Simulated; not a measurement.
**Sr3B2S6: which input changes reach the field gradients?**

Cell: a COD entry, taken as it stands.

Space group C2/c (No. 15); a = 10.1870, b = 6.6100, c = 15.4110 Å, β = 102.24°.

```csv
site,Wyckoff,site symmetry,x,y,z
Sr1,8f,1,0.3371,0.0156,0.4133
Sr5,4e,2,0.5000,0.5222,0.2500
B,8f,1,0.6387,0.1060,0.3650
S11,8f,1,0.5749,0.2990,0.4302
S15,8f,1,0.6106,0.8410,0.3925
S19,8f,1,0.7222,0.1947,0.2793
```

One atom of each set is listed; the run and its k-mesh use a cell of 22 atoms with edges of 6.07, 6.07, 15.41 Å.

Reference run. Level of theory: DFT, PBE, plane waves and PAW, scalar-relativistic, 420 eV cutoff, Γ-centred 5×5×2 k-points, Fermi–Dirac smearing 0.02 eV.

It gives V_zz (10²¹ V/m²) S19 -9.04 (η 0.81), B 2.45 (η 0.08), Sr1 -2.15 (η 0.74), among others. Each of these runs changes the input as listed (caps on SCF iterations aside):

A. kpoints.mp_grid.grid: [5, 5, 2] → [3, 3, 1]; scf.algorithm: not typed → direct_min; accuracy: not typed → low
B. scf.initial_density.chi_scale: not typed → 0.0

(1) How does each run end, and how far do the gradients move?

Answers

(1) 

```tsv
run	S19 V_zz (η)	B V_zz (η)	Sr1 V_zz (η)	largest change of a gradient tensor, all atoms	note
A	-9.03 (0.80)	2.45 (0.08)	-2.16 (0.75)	0.03	converged; mesh coarser than the reference's
B	-9.04 (0.81)	2.45 (0.08)	-2.15 (0.74)	0.00	converged
```

Run A moves them most, on Sr1 (V_zz from -2.15 to -2.16).

Run A changes kpoints.mp_grid.grid, accuracy together, so the table can't tell their shares apart.

On the reference run: The largest force is 0.3 eV/Å, so the atoms aren't at the calculated equilibrium and relaxing them would move these values. Without spin–orbit coupling (the program notes it for Sr) the gradients can shift by some per cent, and by up to a factor of two, as the program warns.

Timing: 3 timed runs behind this (inputs of 22 atoms) took 52 to 75 s of wall time each, on one thread of AMD EPYC 7R13 (Zen 3). Launch command: `dft run input.yaml --threads 1 --pin off --max-ram 3072MiB --backend cpu --events-out ev --progress --plain --runs-dir out`. The hosts were shared with other jobs. The program was a development build.
